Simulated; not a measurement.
**BeB₂C₂ — 11B NMR of the central transition**

Cell: a Materials Project structure (computed, not necessarily an observed phase).

Space group Pmmn:1 (No. 59); a = 5.4340, b = 6.1330, c = 4.7015 Å.

```
site  Wyckoff  site symmetry       x       y       z
  Be       4e            m..  0.5000  0.7967  0.1836
  B5       2b            mm2  0.0000  0.5000  0.4786
  B6       4f            .m.  0.7483  0.5000  0.9918
  B7       2a            mm2  0.0000  0.0000  0.4993
 C13       4f            .m.  0.2568  0.0000  0.3398
 C16       2a            mm2  0.5000  0.5000  0.1660
 C18       2b            mm2  0.5000  0.0000  0.8553
```

One atom of each set is listed.

Level of theory: DFT, r2SCAN, plane waves and PAW, scalar-relativistic, 500 eV cutoff, Γ-centred 5×5×6 k-points, Fermi–Dirac smearing 0.02 eV.

11B has I = 3/2 and Q = 40.59 mb (Pyykkö 2018); at 7.05 T its Larmor frequency is ν₀ = 96.3 MHz. Only the quadrupole interaction is simulated: positions count from each site's isotropic chemical shift, and J coupling is left out, as are shift anisotropy and dipolar coupling, which fast spinning averages.

(1) Give C_Q, η, the quadrupolar product P_Q = |C_Q|(1 + η²/3)^½, the second-order isotropic shift and the breadth of the pattern (fast magic-angle spinning) for each B site.

Answers

(1) 

| site | first shell | C_Q (MHz) | η | P_Q (MHz) | δ_QIS (ppm) | breadth (kHz) |
| --- | --- | --- | --- | --- | --- | --- |
| B5 | 3 C at 1.57 Å, 2 Be at 2.02 Å | 2.72 | 0.05 | 2.72 | -19.9 | 4.18 |
| B6 | 3 C at 1.54–1.58 Å, 2 Be at 2.03 Å | 2.70 | 0.14 | 2.71 | -19.8 | 4.25 |
| B7 | 3 C at 1.57–1.58 Å | 3.73 | 0.11 | 3.74 | -37.6 | 8.01 |

δ_QIS = −(ν_Q²/30ν₀²)[I(I+1) − 3/4](1 + η²/3) × 10⁶ ppm with ν_Q = 3|C_Q|/[2I(2I−1)]; it falls as 1/B₀² in ppm, and the breadth as 1/B₀ in kHz.

At B7 V_zz stands upright on the plane through its three neighbours (within 1°).

The run took 44 s of wall time (44 s of CPU time) and 0.86 GiB at its peak, on 1 thread of Intel Xeon Platinum 8375C CPU @ 2.90GHz (Ice Lake) (x86_64; 44 cores open to the job, memory cap 2.5 GiB, no GPU), a shared host with a load of 0.4 a core.
